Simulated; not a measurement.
## BaCuTeF (P4/nmm) by several functionals

All numbers come from an electronic-structure code. Calculated for a static, non-magnetic cell.

Structure: BaCuTeF (P4/nmm) from a database of computed structures, at its r2SCAN minimum. Space group P4/nmm (No. 129), tetragonal; conventional cell a = 4.419 Å, c = 9.429 Å, 23.01 Å³ an atom. Ba has 4 F at 2.66 Å and 4 Te at 3.57 Å; Cu has 4 Te at 2.67 Å; Te has 4 Cu at 2.67 Å and 4 Ba at 3.57 Å; F has 4 Ba at 2.66 Å.

```yaml
crystal:
  lattice:
    - [4.41888, 0.00000, 0.00000]
    - [0.00000, 4.41888, 0.00000]
    - [0.00000, 0.00000, 9.42876]
  atoms:
    - { symbol: Ba, position: [0.00000, 0.50000, 0.65671] }
    - { symbol: Ba, position: [0.50000, 0.00000, 0.34329] }
    - { symbol: Cu, position: [0.00000, 0.00000, 0.00000] }
    - { symbol: Cu, position: [0.50000, 0.50000, 0.00000] }
    - { symbol: Te, position: [0.50000, 0.00000, 0.84024] }
    - { symbol: Te, position: [0.00000, 0.50000, 0.15976] }
    - { symbol: F, position: [0.50000, 0.50000, 0.50000] }
    - { symbol: F, position: [0.00000, 0.00000, 0.50000] }
```

On this one geometry the levels give:

| level | k mesh | gap (eV) | kind | edges | least direct gap (eV) | rough cost |
| --- | --- | --- | --- | --- | --- | --- |
| PBE | 6×6×4 | 0.95 | direct | Γ | 0.95 | 70 core-seconds |
| PBE+SOC | 6×6×4 | 0.79 | direct | Γ | 0.79 | 8 core-minutes |
| r2SCAN | 6×6×4 | 1.23 | direct | Γ | 1.23 | 80 core-seconds |
| HSE06 | 4×4×2 | 1.95 | direct | Γ | 1.95 | 9 core-minutes |
| PBE0 | 4×4×2 | 2.63 | direct | Γ | 2.63 | 9 core-minutes |

PBE, PBE+SOC: smearing of 0.02 eV; the others have fixed occupations.
Wave cutoffs: 420 eV, 500 eV (r2SCAN).
Costs come from shared machines and give only the order; PBE's includes the band path. The runs had 4 threads of Arm Neoverse V1 (shared host).

With HSE06 the gap is 1.95 eV and direct, at Γ. Spin-orbit coupling changes the PBE gap by -0.167 eV, to 0.79 eV.

r2SCAN covers 28 % of the step from PBE to HSE06, while HSE06 needs about 7 times r2SCAN's rough cost (on a coarser mesh). Spin-orbit coupling moves PBE's least or direct gap by up to 0.167 eV, so it has to be included where a tenth of an eV counts. All these functionals give a gap of the same kind, direct.

Only the levels marked +SOC include spin-orbit coupling.
